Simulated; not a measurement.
**CaMnSi: projected DOS by orbital**

```xyz
6
Lattice="4.1814 0.0000 0.0000 0.0000 4.1814 0.0000 0.0000 0.0000 7.1429" Properties=species:S:1:pos:R:3 pbc="T T T"
Ca    2.0907    0.0000    1.1686
Ca    0.0000    2.0907    5.9743
Mn    0.0000    0.0000    3.5715
Mn    2.0907    2.0907    3.5715
Si    2.0907    0.0000    5.0843
Si    0.0000    2.0907    2.0586
```

Atoms are numbered in the order listed.

The cell comes from COD entry 1539683, which wasn't checked; take it as a given geometry.

Runs of this kind can end on a higher state of the open shell or of the magnetic order, so this needn't be the ground state of the method.

Level of theory: DFT, PBE, all-electron LAPW, scalar-relativistic.

Sampling and basis: a Γ-centred 7×7×4 k mesh, Fermi–Dirac smearing of 0.05 eV, basis error target 0.5 meV/atom, spin-polarised from start moments Mn3 4, Mn4 4 μB, ending with a cell moment of 6.67 μB.

States per eV for one atom of each kind, in 0.4 eV bins named by their centres, from the Fermi level, projected on a minimal set of Löwdin-orthogonalised atomic shells; orbitals are real harmonics on the Cartesian axes, equal curves share a column, and empty bins are left out, as is all above 3.6 eV, near the top of the computed bands.

Mn3 3d:

```
# E all all_up all_dn dz2_up dz2_dn dxz_up=dyz_up dxz_dn=dyz_dn dx2-y2_up dx2-y2_dn dxy_up dxy_dn
-8.3 0.01 0.00 0.00 0.00 0.00 0.00 0.00 0.00 0.00 0.00 0.00
-7.9 0.02 0.02 0.01 0.00 0.00 0.01 0.00 0.00 0.00 0.00 0.00
-7.5 0.13 0.08 0.05 0.00 0.00 0.02 0.01 0.04 0.02 0.00 0.00
-7.1 0.08 0.05 0.03 0.00 0.00 0.02 0.01 0.01 0.01 0.00 0.00
-4.3 0.19 0.19 0.00 0.03 0.00 0.03 0.00 0.02 0.00 0.08 0.00
-3.9 0.48 0.47 0.01 0.11 0.00 0.10 0.00 0.09 0.00 0.08 0.00
-3.5 0.50 0.35 0.15 0.08 0.03 0.07 0.03 0.10 0.01 0.02 0.06
-3.1 1.19 1.13 0.07 0.37 0.01 0.21 0.01 0.26 0.01 0.07 0.01
-2.7 2.00 1.93 0.07 0.38 0.01 0.36 0.01 0.23 0.03 0.61 0.00
-2.3 1.88 1.73 0.15 0.35 0.04 0.34 0.03 0.22 0.03 0.47 0.02
-1.9 2.99 2.55 0.44 0.69 0.07 0.53 0.12 0.61 0.05 0.20 0.07
-1.5 1.94 1.54 0.40 0.15 0.03 0.35 0.09 0.52 0.12 0.18 0.06
-1.1 0.41 0.30 0.10 0.02 0.00 0.07 0.02 0.07 0.06 0.07 0.01
-0.7 0.74 0.35 0.39 0.03 0.00 0.09 0.07 0.10 0.01 0.04 0.25
-0.3 1.45 0.49 0.96 0.08 0.01 0.05 0.24 0.07 0.04 0.23 0.43
0.1 1.75 0.46 1.29 0.09 0.42 0.05 0.25 0.03 0.12 0.25 0.26
0.5 1.04 0.21 0.84 0.03 0.45 0.04 0.09 0.01 0.02 0.08 0.19
0.9 1.57 0.09 1.48 0.01 0.39 0.02 0.39 0.00 0.26 0.03 0.06
1.3 2.00 0.07 1.93 0.01 0.16 0.01 0.43 0.00 0.85 0.02 0.05
1.7 0.99 0.06 0.93 0.01 0.10 0.01 0.17 0.01 0.40 0.01 0.10
2.1 0.68 0.03 0.65 0.01 0.11 0.01 0.08 0.00 0.11 0.01 0.27
2.5 0.81 0.02 0.79 0.00 0.31 0.00 0.06 0.00 0.02 0.00 0.35
2.9 0.32 0.03 0.29 0.01 0.10 0.01 0.03 0.00 0.01 0.00 0.11
3.3 0.18 0.07 0.11 0.01 0.05 0.02 0.02 0.01 0.01 0.01 0.02
```

Si5 3p:

```
# E all all_up all_dn pz_up pz_dn px_up=py_up px_dn=py_dn
-8.7 0.01 0.01 0.00 0.00 0.00 0.00 0.00
-8.3 0.02 0.01 0.01 0.00 0.00 0.00 0.00
-7.9 0.03 0.01 0.01 0.00 0.00 0.00 0.00
-7.5 0.02 0.01 0.01 0.00 0.00 0.00 0.00
-7.1 0.01 0.00 0.00 0.00 0.00 0.00 0.00
-4.3 0.31 0.31 0.00 0.07 0.00 0.12 0.00
-3.9 0.72 0.63 0.09 0.21 0.02 0.21 0.03
-3.5 1.10 0.21 0.89 0.08 0.26 0.06 0.32
-3.1 0.79 0.48 0.31 0.23 0.12 0.12 0.09
-2.7 0.80 0.59 0.21 0.11 0.09 0.24 0.06
-2.3 0.90 0.35 0.55 0.05 0.24 0.15 0.16
-1.9 1.79 0.47 1.32 0.33 0.38 0.07 0.47
-1.5 1.20 0.20 1.00 0.10 0.37 0.05 0.31
-1.1 0.59 0.23 0.37 0.04 0.06 0.09 0.15
-0.7 0.38 0.37 0.01 0.12 0.01 0.12 0.00
-0.3 0.48 0.44 0.03 0.17 0.02 0.13 0.01
0.1 0.64 0.47 0.17 0.13 0.10 0.17 0.03
0.5 0.43 0.35 0.09 0.04 0.05 0.15 0.02
0.9 0.25 0.17 0.07 0.02 0.02 0.08 0.03
1.3 0.22 0.11 0.11 0.03 0.04 0.04 0.03
1.7 0.25 0.11 0.14 0.03 0.01 0.04 0.06
2.1 0.20 0.07 0.13 0.02 0.01 0.03 0.06
2.5 0.17 0.03 0.14 0.01 0.03 0.01 0.06
2.9 0.12 0.05 0.07 0.01 0.02 0.02 0.02
3.3 0.14 0.11 0.04 0.04 0.01 0.03 0.01
```

Ca1 4s:

```
# E all all_up all_dn
-8.7 0.07 0.04 0.03
-8.3 0.07 0.03 0.04
-7.9 0.06 0.03 0.03
-7.5 0.17 0.09 0.09
-7.1 0.03 0.01 0.02
-4.3 0.05 0.05 0.00
-3.9 0.15 0.12 0.03
-3.5 0.18 0.04 0.15
-3.1 0.08 0.04 0.03
-2.7 0.09 0.05 0.04
-2.3 0.13 0.05 0.08
-1.9 0.11 0.06 0.05
-1.5 0.03 0.02 0.02
-1.1 0.01 0.01 0.00
-0.7 0.10 0.06 0.04
-0.3 0.12 0.05 0.06
0.1 0.10 0.03 0.07
0.5 0.04 0.01 0.03
0.9 0.08 0.02 0.06
1.3 0.10 0.05 0.05
1.7 0.08 0.05 0.03
2.1 0.05 0.04 0.01
2.5 0.06 0.02 0.04
2.9 0.07 0.03 0.03
3.3 0.12 0.09 0.03
```

Mn3 4s:

```
# E all all_up all_dn
-8.7 0.13 0.07 0.05
-8.3 0.16 0.08 0.08
-7.9 0.20 0.10 0.09
-7.5 0.16 0.08 0.08
-7.1 0.03 0.02 0.02
-4.3 0.12 0.12 0.00
-3.9 0.19 0.17 0.02
-3.5 0.25 0.03 0.23
-3.1 0.10 0.04 0.06
-2.7 0.05 0.03 0.02
-2.3 0.04 0.01 0.03
-1.9 0.06 0.03 0.03
-1.5 0.03 0.02 0.02
-1.1 0.01 0.01 0.00
-0.7 0.04 0.04 0.00
-0.3 0.04 0.04 0.00
0.1 0.06 0.02 0.04
0.5 0.02 0.00 0.01
0.9 0.09 0.03 0.06
1.3 0.09 0.04 0.05
1.7 0.04 0.03 0.01
2.1 0.02 0.02 0.01
2.5 0.05 0.02 0.03
2.9 0.05 0.04 0.01
3.3 0.17 0.14 0.03
```

Si5 3s:

```
# E all all_up all_dn
-9.1 0.01 0.01 0.00
-8.7 0.17 0.09 0.08
-8.3 0.28 0.13 0.14
-7.9 0.51 0.25 0.26
-7.5 1.60 0.78 0.82
-7.1 0.91 0.42 0.49
-4.3 0.02 0.02 0.00
-3.9 0.07 0.07 0.00
-3.5 0.09 0.01 0.08
-3.1 0.06 0.01 0.04
-2.7 0.03 0.01 0.02
-2.3 0.03 0.02 0.01
-1.9 0.08 0.07 0.01
-1.5 0.03 0.03 0.01
-1.1 0.01 0.01 0.00
-0.7 0.02 0.02 0.00
-0.3 0.04 0.03 0.01
0.1 0.03 0.02 0.01
0.5 0.02 0.01 0.01
0.9 0.02 0.01 0.02
1.3 0.03 0.01 0.02
1.7 0.02 0.01 0.01
2.1 0.02 0.01 0.00
2.5 0.04 0.02 0.02
2.9 0.05 0.03 0.02
3.3 0.11 0.08 0.03
```

The run behind this (6 atoms in its input) took 6.6 min on 2 threads (processor not recorded). The program was a development build.
